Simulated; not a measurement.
Runs of the program on Hf2H2Pd. The structure is tetragonal, space group I4/mmm (No. 139). The conventional cell has a = 3.241 Å, b = 3.241 Å, c = 12.062 Å, α = 90.00°, β = 90.00°, γ = 90.00°. Hf (site symmetry 4mm) has 4 H at 2.08 Å as nearest neighbours. Pd (site symmetry 4/mmm) is surrounded by 8 Hf at 2.86 Å and 4 Pd at 3.24 Å. H (site symmetry -4m2) is surrounded by 4 Hf at 2.08 Å and 4 H at 2.29 Å. The cell comes from a database or a generator and needn't be the stable form of this composition.

```csv
level,gap on the mesh (eV),pressure (GPa),relaxed volume (Å³/atom)
r2SCAN+D3(BJ),none,0.0,12.29
r2SCAN+D3(BJ)-ATM,none,0.0,(b)
r2SCAN+rVV10,none,0.0,(a)
r2SCAN,none,0.0,12.49
r2SCAN+D4,none,0.0,12.42
```

Alike in all rows: task relaxation of cell and atoms; potentials or basis built-in PAW; no spin polarisation; cell relaxed; k mesh 11 × 11 × 11; cutoff (eV) 500; smearing fermi-dirac 0.05 eV.

Problem. Estimate the missing entries.

Solution. (a) 12.35; (b) 12.37.

Caveats: the plane-wave basis is chosen anew once the cell has moved, so the energies of steps on either side of that aren't comparable; the PAW data sets come from PBE, with cores solved anew for the run's functional, which leaves a small shift of forces and pressure; pairwise dispersion overbinds metals, which lowers pressure and volume (some runs); the dispersion damping was fitted for another functional or another form of the correction (some runs).

A k mesh can miss the band edges, and the runs leave out spin-orbit coupling on Hf, Pd.

A gap of «none» marks a metal or a gap under the smearing width.

Run times: 5 timed runs behind this (inputs of 5 atoms) took 2.3 to 5.1 min of wall time each (median 2.6 min), on 2 threads of AMD EPYC 7R43 (Zen 3). Of these: r2SCAN cell relaxation, 2.3 min; r2SCAN+D4 cell relaxation, 2.5 min; r2SCAN+D3(BJ) cell relaxation, 2.6 min. Launch command: `dft run input.yaml --threads 2 --pin off --max-ram 5632MiB --backend cpu --events-out ev --progress --plain --runs-dir out`. This isn't a like-for-like benchmark. The hosts were shared, so the times are rough. The program was a development build.
